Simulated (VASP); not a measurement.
# PrO (Fm-3m) in VASP: single point with RPBE+D3(BJ)+U

Aim: the single point of PrO with RPBE+D3(BJ)+U.

Everything below comes from runs of VASP 6.6.1. Logs are shortened: lines on timing, memory, paths and dates and some standing lists are left out, and cuts for length are marked.

### 1 The crystal as given

The structure is cubic, space group Fm-3m (No. 225). Conventional cell: a = 5.079 Å, b = 5.079 Å, c = 5.079 Å, α = 90.00°, β = 90.00°, γ = 90.00°. Around Pr (site symmetry m-3m) lie 6 O at 2.54 Å. O (site symmetry m-3m) has 6 Pr at 2.54 Å as nearest neighbours.

The cell comes from a database or a generator and needn't be the stable form of this composition.

### 2 Single point, RPBE+D3(BJ)+U, collinear spin, typed start

The input, INCAR:

```
PREC     = Accurate       # precision mode
ENCUT    = 520            # plane-wave cutoff, eV
EDIFF    = 1E-6           # SCF threshold, eV
ISMEAR   = 1              # smearing method
SIGMA    = 0.1            # smearing width, eV
LREAL    = False          # projectors in reciprocal space
LASPH    = True           # aspherical terms in the spheres
NELM     = 150            # most SCF steps
ALGO     = Fast           # electronic algorithm
ISIF     = 2              # what is computed and relaxed
LWAVE    = False          # write WAVECAR
LCHARG   = False          # write CHGCAR
ISPIN    = 2              # spin polarisation
MAGMOM   = 2 0            # initial moments
LORBIT   = 11             # projections on sites
LMAXMIX  = 6              # l up to which the mixer works
LDAU     = True           # DFT+U
LDAUTYPE = 2            
LDAUL    = 3 -1           # shell
LDAUU    = 7 0            # U, eV
LDAUJ    = 0 0          
LDAUPRINT= 1            
GGA      = RP             # functional
IVDW     = 12             # dispersion correction
NBANDS   = 20             # bands
```

The input, KPOINTS:

```
regular mesh
0
Gamma
  9 9 9
```

The input, POSCAR:

```
PrO
1.0
    0.0000000000      2.5393665511      2.5393665511
    2.5393665511      0.0000000000      2.5393665511
    2.5393665511      2.5393665511      0.0000000000
Pr O
1 1
Direct
    0.0000000000      0.0000000000      0.0000000000
    0.5000000000      0.5000000000      0.5000000000
```

Potentials or basis: VASP PAW PBE potentials, release 64 (Pr, O).

On the command line:

```bash
cat potpaw_PBE.64/Pr/POTCAR potpaw_PBE.64/O/POTCAR > POTCAR
mpirun -np 1 vasp_std > vasp.out
```

OUTCAR:

```text
PREC = Accurate
   ENCUT = 520
   EDIFF = 1E-6
   ISMEAR = 1
   LREAL = False
   LASPH = True
   NELM = 150
   ISIF = 2
   ISPIN = 2
   LORBIT = 11
   GGA = RP
   IVDW = 12
 IVDW          = 12

 ion  position               nearest neighbor table
   1  0.000  0.000  0.000-   2 2.54   2 2.54   2 2.54   2 2.54   2 2.54   2 2.54
   2  0.500  0.500  0.500-   1 2.54   1 2.54   1 2.54   1 2.54   1 2.54   1 2.54

  LATTYP: Found a face centered cubic cell.
 ALAT       =     5.0787331022

  Lattice vectors:

 A1 = (   0.0000000000,   2.5393665511,   2.5393665511)
 A2 = (   2.5393665511,   0.0000000000,   2.5393665511)
 A3 = (   2.5393665511,   2.5393665511,   0.0000000000)

Analysis of symmetry for initial positions (statically):
=====================================================================
 Subroutine PRICEL returns:
 Original cell was already a primitive cell.

 Routine SETGRP: Setting up the symmetry group for a
 face centered cubic supercell.

 Subroutine GETGRP returns: Found 48 space group operations
 (whereof 48 operations were pure point group operations)
 out of a pool of 48 trial point group operations.

The static configuration has the point symmetry O_h .

Analysis of symmetry for dynamics (positions and initial velocities):
=====================================================================
 Subroutine PRICEL returns:
 Original cell was already a primitive cell.

 Routine SETGRP: Setting up the symmetry group for a
 face centered cubic supercell.

 Subroutine GETGRP returns: Found 48 space group operations
 (whereof 48 operations were pure point group operations)
 out of a pool of 48 trial point group operations.

The dynamic configuration has the point symmetry O_h .

Analysis of structural, dynamic, and magnetic symmetry:
=====================================================================
 Subroutine PRICEL returns:
 Original cell was already a primitive cell.

 Routine SETGRP: Setting up the symmetry group for a
 face centered cubic supercell.

 Subroutine GETGRP returns: Found 48 space group operations
 (whereof 48 operations were pure point group operations)
 out of a pool of 48 trial point group operations.

The overall configuration has the point symmetry O_h .

 Subroutine INISYM returns: Found 48 space group operations
 (whereof 48 operations are pure point group operations),
 and found     1 'primitive' translations

----------------------------------------------------------------------------------------

                                     Primitive cell

  volume of cell :      32.7496

  direct lattice vectors                    reciprocal lattice vectors
     0.000000000  2.539366551  2.539366551    -0.196899498  0.196899498  0.196899498
     2.539366551  0.000000000  2.539366551     0.196899498 -0.196899498  0.196899498
     2.539366551  2.539366551  0.000000000     0.196899498  0.196899498 -0.196899498

  length of vectors
[... 119 lines left out ...]
 Methfessel and Paxton  Order N= 1 SIGMA  =   0.10
  energy-cutoff  :      520.00
  volume of cell :       32.75
 maximum number of plane-waves:       899
   NGX = 13   NGY = 13   NGZ = 13

 number of electron      18.9999992 magnetization       0.1297269

atom =   1  type =  1  l = 3

 onsite density matrix

spin component  1

  0.0035 -0.0000  0.0017 -0.0000 -0.0000 -0.0000 -0.0000
 -0.0000  0.0002 -0.0000  0.0000 -0.0000  0.0000  0.0000
  0.0017 -0.0000  0.0026 -0.0000  0.0000  0.0000  0.0000
 -0.0000  0.0000 -0.0000  0.0048  0.0000  0.0000  0.0000
 -0.0000 -0.0000  0.0000  0.0000  0.0026  0.0000 -0.0017
 -0.0000  0.0000  0.0000  0.0000  0.0000  0.0013  0.0000
 -0.0000  0.0000  0.0000  0.0000 -0.0017  0.0000  0.0035

spin component  2

  0.3266  0.0000 -0.4141 -0.0000  0.0000  0.0000  0.0000
  0.0000  0.0010 -0.0000 -0.0000 -0.0000  0.0000 -0.0000
 -0.4141 -0.0000  0.5404  0.0000 -0.0000  0.0000 -0.0000
 -0.0000 -0.0000  0.0000  0.0058 -0.0000  0.0000  0.0000
  0.0000 -0.0000 -0.0000 -0.0000  0.5404  0.0000  0.4141
  0.0000  0.0000  0.0000  0.0000  0.0000  0.8611 -0.0000
  0.0000 -0.0000 -0.0000  0.0000  0.4141 -0.0000  0.3266

 occupancies and eigenvectors

  o =  0.0002  v =  0.0000  1.0000  0.0000  0.0000  0.0000 -0.0000 -0.0000  0.0000  0.0000  0.0000  0.0000  0.0000  0.0000  0.0000      0.0000  0.0000  0.0000  0.0000  0.0000  0.0000  0.0000  0.0000  0.0000  0.0000  0.0000  0.0000  0.0000  0.0000
  o =  0.0010  v =  0.0000  0.0000  0.0000  0.0000  0.0000  0.0000  0.0000  0.0000  1.0000 -0.0000  0.0000 -0.0000 -0.0000  0.0000      0.0000  0.0000  0.0000  0.0000  0.0000  0.0000  0.0000  0.0000  0.0000  0.0000  0.0000  0.0000  0.0000  0.0000
  o =  0.0013  v = -0.0002 -0.0000  0.0003  0.0000  0.0000 -1.0000  0.0000  0.0000  0.0000  0.0000  0.0000  0.0000  0.0000  0.0000      0.0000  0.0000  0.0000  0.0000  0.0000  0.0000  0.0000  0.0000  0.0000  0.0000  0.0000  0.0000  0.0000  0.0000
  o =  0.0013  v = -0.0040 -0.0000  0.0051  0.0000 -0.7906 -0.0001 -0.6124  0.0000  0.0000  0.0000  0.0000  0.0000  0.0000  0.0000      0.0000  0.0000  0.0000  0.0000  0.0000  0.0000  0.0000  0.0000  0.0000  0.0000  0.0000  0.0000  0.0000  0.0000
  o =  0.0013  v =  0.6124 -0.0000 -0.7906  0.0000 -0.0051 -0.0004 -0.0040  0.0000  0.0000  0.0000  0.0000  0.0000  0.0000  0.0000      0.0000  0.0000  0.0000  0.0000  0.0000  0.0000  0.0000  0.0000  0.0000  0.0000  0.0000  0.0000  0.0000  0.0000
  o =  0.0048  v =  0.0002  0.0000  0.0001  1.0000  0.0000  0.0000 -0.0001  0.0000  0.0000  0.0000  0.0000  0.0000  0.0000  0.0000      0.0000  0.0000  0.0000  0.0000  0.0000  0.0000  0.0000  0.0000  0.0000  0.0000  0.0000  0.0000  0.0000  0.0000
  o =  0.0048  v = -0.7905  0.0000 -0.6123  0.0002  0.0057  0.0000 -0.0074  0.0000  0.0000  0.0000  0.0000  0.0000  0.0000  0.0000      0.0000  0.0000  0.0000  0.0000  0.0000  0.0000  0.0000  0.0000  0.0000  0.0000  0.0000  0.0000  0.0000  0.0000
  o =  0.0048  v = -0.0074  0.0000 -0.0057  0.0001 -0.6123  0.0000  0.7905  0.0000  0.0000  0.0000  0.0000  0.0000  0.0000  0.0000      0.0000  0.0000  0.0000  0.0000  0.0000  0.0000  0.0000  0.0000  0.0000  0.0000  0.0000  0.0000  0.0000  0.0000
  o =  0.0058  v =  0.0000  0.0000  0.0000  0.0000  0.0000  0.0000  0.0000  0.0000  0.0000  0.0000 -1.0000 -0.0047  0.0000  0.0061      0.0000  0.0000  0.0000  0.0000  0.0000  0.0000  0.0000  0.0000  0.0000  0.0000  0.0000  0.0000  0.0000  0.0000
  o =  0.0058  v =  0.0000  0.0000  0.0000  0.0000  0.0000  0.0000  0.0000 -0.7906  0.0000 -0.6124 -0.0000  0.0000  0.0000  0.0000      0.0000  0.0000  0.0000  0.0000  0.0000  0.0000  0.0000  0.0000  0.0000  0.0000  0.0000  0.0000  0.0000  0.0000
  o =  0.0058  v =  0.0000  0.0000  0.0000  0.0000  0.0000  0.0000  0.0000  0.0000  0.0000 -0.0000 -0.0078  0.6124 -0.0000 -0.7905      0.0000  0.0000  0.0000  0.0000  0.0000  0.0000  0.0000  0.0000  0.0000  0.0000  0.0000  0.0000  0.0000  0.0000
  o =  0.8611  v =  0.0000  0.0000  0.0000  0.0000  0.0000  0.0000  0.0000 -0.6124  0.0000  0.7906  0.0000 -0.0000 -0.0000 -0.0000      0.0000  0.0000  0.0000  0.0000  0.0000  0.0000  0.0000  0.0000  0.0000  0.0000  0.0000  0.0000  0.0000  0.0000
  o =  0.8611  v =  0.0000  0.0000  0.0000  0.0000  0.0000  0.0000  0.0000  0.0000 -0.0000 -0.0000 -0.0000 -0.7906 -0.0030 -0.6124      0.0000  0.0000  0.0000  0.0000  0.0000  0.0000  0.0000  0.0000  0.0000  0.0000  0.0000  0.0000  0.0000  0.0000
  o =  0.8611  v =  0.0000  0.0000  0.0000  0.0000  0.0000  0.0000  0.0000  0.0000 -0.0000 -0.0000 -0.0000  0.0024 -1.0000  0.0019      0.0000  0.0000  0.0000  0.0000  0.0000  0.0000  0.0000  0.0000  0.0000  0.0000  0.0000  0.0000  0.0000  0.0000

 number of electron      18.9999990 magnetization      -2.8004717

 Free energy of the ion-electron system (eV)
  ---------------------------------------------------
  ext. energy  EPLUGINS =         0.00000000
  ---------------------------------------------------
  free energy    TOTEN  =       -13.25297383 eV

  energy without entropy =      -13.25110128  energy(sigma->0) =      -13.25234965

 E-fermi :   8.3291     XC(G=0): -11.0156

 val. band max:        8.3262598911   @ k =   0.2222   0.0000   0.0000
 cond. band min:       8.3324138388   @ k =   0.3333   0.0000   0.0000
 fundamental gap:      0.0061539477
 Fermi energy:         8.3290701299

 spin component 1

 k-point     1 :       0.0000    0.0000    0.0000
  band No.  band energies     occupation
      1     -25.2841      1.00000
      2     -10.4743      1.00000
      3      -7.1064      1.00000
      4      -7.1064      1.00000
      5      -7.1064      1.00000
      6       4.5580      1.00000
[... 1097 lines left out ...]
     19      15.6059      0.00000
     20      16.6006      0.00000

 [... further k-points ...]

------------------------ aborting loop because EDIFF is reached ----------------------------------------

 Edisp (eV)   -4.40936

 E8    (eV) :    -3.2633

  FORCE on cell =-STRESS in cart. coord.  units (eV):
  Direction    XX          YY          ZZ          XY          YZ          ZX
  --------------------------------------------------------------------------------------
  -------------------------------------------------------------------------------------
  Total      -2.74183    -2.74183    -2.74183     0.00000    -0.00000     0.00000
  in kB    -134.13585  -134.13585  -134.13585     0.00000    -0.00000     0.00000
  external pressure =     -134.14 kB  Pullay stress =        0.00 kB

 VOLUME and BASIS-vectors are now :
 -----------------------------------------------------------------------------
  energy-cutoff  :      520.00
  volume of cell :       32.75
      direct lattice vectors                 reciprocal lattice vectors
     0.000000000  2.539366551  2.539366551    -0.196899498  0.196899498  0.196899498
     2.539366551  0.000000000  2.539366551     0.196899498 -0.196899498  0.196899498
     2.539366551  2.539366551  0.000000000     0.196899498  0.196899498 -0.196899498

 POSITION                                       TOTAL-FORCE (eV/Angst)
 -----------------------------------------------------------------------------------
      0.00000      0.00000      0.00000         0.000000      0.000000     -0.000000
      2.53937      2.53937      2.53937        -0.000000     -0.000000      0.000000
 -----------------------------------------------------------------------------------
    total drift:                                0.000000      0.000000      0.000000

  FREE ENERGIE OF THE ION-ELECTRON SYSTEM (eV)
  ---------------------------------------------------
  free  energy   TOTEN  =       -17.6623338811 eV

  energy  without entropy=      -17.6604613297  energy(sigma->0) =      -17.66170970

 total charge

# of ion       s       p       d       f       tot
--------------------------------------------------
    1        1.974   5.423   0.397   2.611  10.405
    2        1.567   3.441   0.000   0.000   5.008
--------------------------------------------------
tot          3.541   8.864   0.397   2.611  15.413

 magnetization (x)

# of ion       s       p       d       f       tot
--------------------------------------------------
    1        0.021   0.052  -0.071  -2.575  -2.573
    2        0.003   0.062   0.000   0.000   0.065
--------------------------------------------------
tot          0.024   0.114  -0.071  -2.575  -2.508
```

Wall time 5 min (1 thread of Intel Xeon Platinum 8375C at 2.90GHz (Ice Lake), shared host); peak memory 0.22 GiB.

What came out:

* Free energy: -17.6623 eV
* Pressure: -13.4 GPa
* Band gap on the k mesh: none (metal or under the smearing width)
* Net moment: -2.80 μB per cell
* Site moments: Pr -2.57; O +0.07 μB
* Valence electrons inside the program's atomic spheres: Pr 10.40; O 5.01
* Dispersion energy per atom: -2.205 eV

Eigenvalues of the final occupation matrices:
```
    site  spin  trace                         eigenvalues
site 1 f     1   0.02  0.00 0.00 0.00 0.00 0.00 0.00 0.00
site 1 f     2   2.60  0.00 0.01 0.01 0.01 0.86 0.86 0.86
```

Caveat: the magnetic or orbital state may not be the lowest; the PAW data sets were made with another functional, which shifts forces and pressure a little; spin-orbit coupling is left out, which moves the levels of the heavy elements; pairwise dispersion overbinds metals, which lowers pressure and volume. The state reached can hang on the start; a lower one may exist.
